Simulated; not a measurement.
In2HgTe4 (I-4) from a database structure, relaxed with r2SCAN. The symmetry is I-4 (No. 82, tetragonal); conventional cell a = 6.357 Å, c = 12.575 Å, 36.30 Å³ an atom. Around In lie 4 Te at 2.83 Å; around In lie 4 Te at 2.82 Å; around Hg lie 4 Te at 2.86 Å; around Te lie 2 In at 2.82–2.83 Å and 1 Hg at 2.86 Å.

```
CELL_PARAMETERS angstrom
-3.17868 3.17868 6.28769
3.17868 -3.17868 6.28769
3.17868 3.17868 -6.28769
ATOMIC_POSITIONS crystal
In 0.25000 0.75000 0.50000
In 0.50000 0.50000 0.00000
Hg 0.00000 0.00000 0.00000
Te 0.86267 0.36805 0.95727
Te 0.41078 0.90540 0.04273
Te 0.09460 0.13733 0.50538
Te 0.63195 0.58922 0.49462
```

4 runs of the program on this cell differ in the functional (and in the settings that go with it). Levels are in eV from each run's valence top; v1 is the last filled band, c1 the first empty one.

Run A, mean stress -0.3 GPa (compression positive):
```tsv
point	v2	v1	c1	c2
Γ	0.00	0.00	1.29	2.35
X	-0.60	-0.59	1.61	2.04
P	-0.83	-0.69	2.25	2.40
N	-1.04	-0.58	2.97	3.10
```

Run B, mean stress -0.4 GPa (compression positive):
```tsv
point	v2	v1	c1	c2
Γ	0.00	0.00	1.86	3.00
X	-0.62	-0.61	2.21	2.66
P	-0.85	-0.72	2.88	3.03
N	-1.07	-0.61	3.62	3.77
```

Run C, mean stress 0.0 GPa (compression positive):
```tsv
point	v2	v1	c1	c2
Γ	0.00	0.00	0.97	1.95
X	-0.56	-0.55	1.25	1.67
P	-0.79	-0.64	1.87	1.98
N	-0.99	-0.53	2.53	2.63
```

Run D, mean stress -2.3 GPa (compression positive):
```tsv
point	v2	v1	c1	c2
Γ	0.00	0.00	0.43	1.57
X	-0.59	-0.55	0.84	1.22
P	-0.78	-0.65	1.45	1.61
N	-0.98	-0.54	2.11	2.25
```

Task: Match the runs to LDA, r2SCAN, HSE06, PBE0.

Result: A is HSE06, B is PBE0, C is r2SCAN, D is LDA. In order of the gap: LDA 0.43, r2SCAN 0.97, HSE06 1.29, PBE0 1.86 eV.

The values are computed, spin-unpolarised, and not measurements.

Spin-orbit coupling is left out; in compounds of Pb, Bi, Tl or Hg it can lower a gap by up to about 1 eV, split its edges or invert the bands.

The program warns that its thresholds are loose for a hybrid's stress.

Wall-clock times with 7 atoms in the input: LDA single point, 35 s on 2 threads; PBE band structure, 63 s on 2 threads; r2SCAN single point, 73 s on 2 threads; PBE relaxation, 2 min on 2 threads; HSE06 single point, 3.8 min on one NVIDIA H100 GPU, with 2 threads; r2SCAN relaxation, 4.3 min on 2 threads; PBE0 single point, 4.6 min on one NVIDIA H100 GPU, with 2 threads. They ran on 2 threads of AMD EPYC 7R13 (Zen 3), plus one NVIDIA H100 GPU for 2 of the runs. The times give a sense of scale, and aren't a controlled comparison. The hosts were shared, and the program was a development build.
